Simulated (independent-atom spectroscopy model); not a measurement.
Peak areas are calculated for a homogeneous solid (computed cross sections, dipole angular factors, TPP-2M paths, tabulated binding energies of the elements, no chemical shifts). The TPP-2M gap parameter is set to 0, which shortens the paths if the solid is an insulator. The tabulated P 2p energy lies about 5 eV above that of elemental phosphorus, near the values of phosphates. Listed are full shells bound by more than 14 eV, with kinetic energy above 150 eV and area above 1 % of the strongest (a doublet is listed only if both partners pass the cuts on binding and kinetic energy, and then whole if its stronger partner passes 1 %); Auger lines and the 2s levels of N, O and F are left out, and shallow levels are bands in real solids. Conditions: photon energy 1253.6 eV, 60° between source and analyser; density 3.588 g/cm³.

Task: Every element of the compound shows at least one peak. Which elements are present, and in what ratio?

```
binding energy (eV)  relative intensity
               16.2                 1.0
               30.5                 6.2
               54.6                56.9
               55.5                39.0
               63.5                12.1
              135.3                 7.7
              136.2                 3.9
              160.7               100.0
              166.5                51.3
              189.3                10.0
              229.6                43.6
             1070.8                67.9
```

In this model the signal per atom, relative to the largest, is 0.398 for the peak at 189.3, 0.905 for the peak at 1070.8, 1.00 for the peak at 160.7.

Result: Na₃PSe₄. Assignments: 16.2 P 3s, 30.5 Na 2p, 54.6 Se 3d5/2, 55.5 Se 3d3/2, 63.5 Na 2s, 135.3 P 2p3/2, 136.2 P 2p1/2, 160.7 Se 3p3/2, 166.5 Se 3p1/2, 189.3 P 2s, 229.6 Se 3s, 1070.8 Na 1s. Intensity over signal per atom gives P 10.0/0.398 ≈ 25, Na 67.9/0.905 ≈ 75, Se 100.0/1.00 ≈ 100, in the ratio 1 : 3 : 4.
